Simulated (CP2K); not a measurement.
The system is Mo2N.

```
CELL_PARAMETERS angstrom
5.27151 0.00000 0.00000
4.48393 2.77185 0.00000
4.48393 1.27403 2.46170
ATOMIC_POSITIONS crystal
Mo 0.75711 0.75711 0.75711
Mo 0.24289 0.24289 0.24289
N 0.00000 0.00000 0.00000
```

The cell comes from a database or a generator and needn't be the stable form of this composition.

Base run:

| Property | Result |
| --- | --- |
| Program | CP2K 2026.2 |
| Functional | r2SCAN |
| Potentials or basis | POTENTIAL_UZH Mo GTH-SCAN-q14, N GTH-SCAN-q5; TZVP-MOLOPT-SCAN-GTH basis |
| Density cutoff | 9184 eV |
| k mesh | 11 × 11 × 11 |
| Occupations | fermi-dirac, width 0.05 eV |
| Spin | no spin polarisation |

Its results: band gap on the k mesh none (metal or under the smearing width); pressure 2.1 GPa; largest force 0.093 eV/Å.

Question: The run is repeated on the same cell with these changes: functional from r2SCAN to SCAN; ngrids from 4 to 5. What comes out?

Answer: Band gap on the k mesh none (metal or under the smearing width); pressure 0.1 GPa; largest force 0.316 eV/Å.

Caveats: the basis of atomic orbitals isn't converged, which shifts pressures, moduli and gaps.

Wall-clock times with 3 atoms in the input: SCAN band structure, 9.9 min; r2SCAN band structure, 13 min. They ran on one thread of Arm Neoverse V2. Launch command: `OMP_NUM_THREADS=1 cp2k.psmp -i mo2n_bands.inp -o mo2n_bands.out`. Each time covers all that its run computed. The hosts were shared, so the times are rough.
